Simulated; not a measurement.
Match the results to the functionals

KNbO₃ in space group P4mm was relaxed by PAW and its Kohn-Sham band edges (generalised Kohn-Sham for r²SCAN; the gap between refined extrema, the direct gap on the fine mesh) computed by all-electron LAPW, scalar-relativistic, once under each of LDA, PBEsol, r²SCAN.

```tsv
quantity	A	B	C
volume (Å³/atom)	12.98	12.82	12.42
cell	a = 3.975, c = 4.108 Å	a = 3.970, c = 4.066 Å	a = 3.943, c = 3.993 Å
gap	2.00 eV	1.56 eV	1.57 eV
least direct gap	2.90 eV	2.43 eV	2.41 eV
electron conductivity mass	0.434 mₑ	0.391 mₑ	0.378 mₑ
ε∞ without local fields (PAW)	5.22	6.05	6.21
```

Which column belongs to which functional?

A is r²SCAN, B is PBEsol, C is LDA. The volumes rise from LDA over PBEsol to r²SCAN here. LDA's overbinding makes it the smallest as a rule; the order of the other two is common but has exceptions.

Settings: (A) k mesh 6×6×6, fixed occupations, basis error target 1 meV/atom. (B) k mesh 6×6×6, fixed occupations, basis error target 1 meV/atom. (C) k mesh 6×6×6, fixed occupations, basis error target 1 meV/atom.

Keep in mind: no spin-orbit coupling on heavy atoms; semilocal gaps are low, and light masses and ε∞ follow the gap.

Timing: 9 timed runs behind this (inputs of 5 atoms) took 44 s to 6.7 min of wall time each (median 1.8 min), on 2 threads of various Arm Neoverse and Intel Xeon processors. The hosts were shared, so the times are rough. The program was a development build.
